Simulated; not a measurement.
## Quadrupolar parameters in Ta5N6

The cell is an entry of the Crystallography Open Database (COD), ions relaxed with PBE at fixed cell.

```yaml
crystal:
  lattice:
    - [5.17600, 0.00000, 0.00000]
    - [-2.58800, 4.48255, 0.00000]
    - [0.00000, 0.00000, 10.35300]
  atoms:
    - { symbol: Ta, position: [0.33333, 0.66667, 0.00000] }
    - { symbol: Ta, position: [0.66667, 0.33333, 0.50000] }
    - { symbol: Ta, position: [0.66667, 0.33333, 0.00000] }
    - { symbol: Ta, position: [0.33333, 0.66667, 0.50000] }
    - { symbol: Ta, position: [0.32479, 0.00000, 0.25000] }
    - { symbol: Ta, position: [0.32479, 0.32479, 0.75000] }
    - { symbol: Ta, position: [0.00000, 0.32479, 0.25000] }
    - { symbol: Ta, position: [0.67521, 0.00000, 0.75000] }
    - { symbol: Ta, position: [0.67521, 0.67521, 0.25000] }
    - { symbol: Ta, position: [0.00000, 0.67521, 0.75000] }
    - { symbol: N, position: [0.33766, 0.00000, 0.62152] }
    - { symbol: N, position: [0.33766, 0.33766, 0.12152] }
    - { symbol: N, position: [0.00000, 0.33766, 0.62152] }
    - { symbol: N, position: [0.66234, 0.00000, 0.12152] }
    - { symbol: N, position: [0.66234, 0.66234, 0.62152] }
    - { symbol: N, position: [0.00000, 0.66234, 0.12152] }
    - { symbol: N, position: [0.00000, 0.66234, 0.37848] }
    - { symbol: N, position: [0.66234, 0.66234, 0.87848] }
    - { symbol: N, position: [0.66234, 0.00000, 0.37848] }
    - { symbol: N, position: [0.00000, 0.33766, 0.87848] }
    - { symbol: N, position: [0.33766, 0.33766, 0.37848] }
    - { symbol: N, position: [0.33766, 0.00000, 0.87848] }
```

Sites (sets of like atoms) are named by element and the number of their first atom in this list.

Computed with an electronic-structure code: DFT, PBE, plane waves and PAW, scalar-relativistic, 420 eV cutoff, Γ-centred 8×8×4 k-points, Fermi–Dirac smearing 0.05 eV.

C_Q = eQV_zz/h, which is 24.18 MHz for Q = 1 b and V_zz = 10²¹ V/m²; η = (V_xx − V_yy)/V_zz.

Ta-181: I = 7/2, Q = 3170 mb; ¹⁴N: I = 1, Q = 20.44 mb. Q values from Pyykkö, Mol. Phys. 116, 1328 (2018).

Problem. Which values are expected at the nuclei?

Solution. 

```
site    atoms (order as listed)          first shell  V_zz (10²¹ V/m²)     η  C_Q (MHz)
 Ta1                 1, 2, 3, 4        6 N at 2.13 Å             -0.52  0.00      -40.0
 Ta5          5, 6, 7, 8, 9, 10   6 N at 2.17–2.20 Å             -9.40  0.16       -720
   N  11, 12, 13, 14, 15, 16, …  5 Ta at 2.13–2.20 Å             -0.72  0.99     -0.358
```

An axis of threefold or higher order runs through Ta1, so V_zz lies along it and η is zero.

At this cell the PBE pressure is 7 GPa, so with PBE the cell would grow if it were relaxed. With no gap above 0.1 eV, as in a metal, the gradients converge slowly in k; expect changes of a tenth or more on a denser mesh. Without spin–orbit coupling the gradients at and beside Ta can be off by some per cent, at some sites by more. With these PAW files V_zz is typically within 2 to 3 % of all-electron values, but misses above 10 % occur on Ta. Where η is near 1 the sign of V_zz means little.

The relaxation (4 steps) took 13 s of wall time (49 s of CPU time) and 1.4 GiB at its peak, on 4 threads of AMD EPYC 9R45 (Zen 5) (x86_64; 16 cores open to the job, memory cap 8.0 GiB, no GPU), a shared host with a load of 0.2 a core.
